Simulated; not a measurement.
Method: DFT PBE+D3(BJ), scalar-relativistic, plane waves, PAW. All cells share a 420 eV cutoff and Γ-centred k meshes spaced at most about 0.3 Å⁻¹ (2π included). No spin polarisation.

Temperature and zero-point effects are left out.

Two forms of InP were relaxed alike.

A.

```xyz
4
Lattice="4.1304 0.0000 0.0000 -2.0652 3.5770 0.0000 0.0000 0.0000 6.9582" Properties=species:S:1:pos:R:3 pbc="T T T"
In    0.0000    0.0000    1.3967
In    0.0000    0.0000    5.5615
P     2.0652    1.1923    2.3699
P     2.0652    1.1923    4.5883
```

B.

```xyz
2
Lattice="0.0000 2.9469 2.9469 2.9469 0.0000 2.9469 2.9469 2.9469 0.0000" Properties=species:S:1:pos:R:3 pbc="T T T"
In    0.0000    0.0000    0.0000
P     4.4203    4.4203    4.4203
```

Question: Which would you expect to be lower, and how large is the difference?

Answer: B is lower, by 112 meV/atom. A has In and P ordered on lonsdaleite sites, space group P-6m2 (No. 187), 25.7 Å³/atom and a gap of 0.50 eV on its mesh; B has the zinc blende type, space group F-43m (No. 216), 25.6 Å³/atom and a gap of 0.62 eV. Counting P atoms around In (those within 1.25 times the shortest such distance or 1.15 times the sum of covalent radii), A has In 3 and B has In 4. A holds P–P pairs (shortest 2.22 Å); in B the shortest P–P distance is 4.17 Å. In A, In has 3 P at 2.58 Å and 1 In at 2.79 Å; P has 1 P at 2.22 Å and 3 In at 2.58 Å. In B, In has 4 P at 2.55 Å; P has 4 In at 2.55 Å. Origin: A, invented; B, reached from a Materials Project cell. Shaken at random and relaxed again, A came back.

Kohn–Sham gaps at this level usually fall short of measured ones. Cells without such a test can be saddle points.
